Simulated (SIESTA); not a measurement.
Crystal: SrB6.

```
Sr B
1.0
     4.19000    0.00000    0.00000
     0.00000    4.19000    0.00000
     0.00000    0.00000    4.19000
Sr B
1 6
Direct
  0.00000 0.00000 0.00000
  0.50000 0.79300 0.50000
  0.50000 0.20700 0.50000
  0.79300 0.50000 0.50000
  0.20700 0.50000 0.50000
  0.50000 0.50000 0.79300
  0.50000 0.50000 0.20700
```

Base run:

```yaml
Program: SIESTA 5.4.2
Functional: LDA
Potentials_or_basis: PseudoDojo 0.4 standard (LDA files)
Basis: DZP (energy shift 0.003 Ry; two zetas on semicore shells; d shell added on Sr)
Grid_cutoff: 500 Ry
Energy_shift: 0.003 Ry
k_mesh: 6 × 6 × 6
Occupations: fermi-dirac, width 0.05 eV
Spin: no spin polarisation
```

Its results: band gap on the k mesh 0.04 eV, direct; pressure 0.1 GPa; largest force 1.253 eV/Å.

**Question.** The run is repeated on the same cell with these changes: functional from LDA to PBEsol; potentials or basis from PseudoDojo 0.4 standard (LDA files) to PseudoDojo 0.4 standard (PBEsol files). What comes out?

**Answer.** Band gap on the k mesh 0.05 eV, direct; pressure 4.8 GPa; largest force 1.488 eV/Å.

Caveats: the basis of atomic orbitals isn't converged, which shifts pressures, moduli and gaps; forces of over 1 eV/Å show positions far from the minimum, so gaps and moduli don't describe the material at rest.

Not every run made on this cell is shown here.

Wall time of the runs with 7 atoms in the input: LDA band structure, 4.9 min; PBEsol band structure, 5.2 min. They ran on one thread of Intel Xeon Platinum 8488C (Sapphire Rapids). Launch command: `siesta < SrB6.fdf > SrB6.out 2>&1`. Each time covers all that its run computed. The hosts were shared with other jobs.
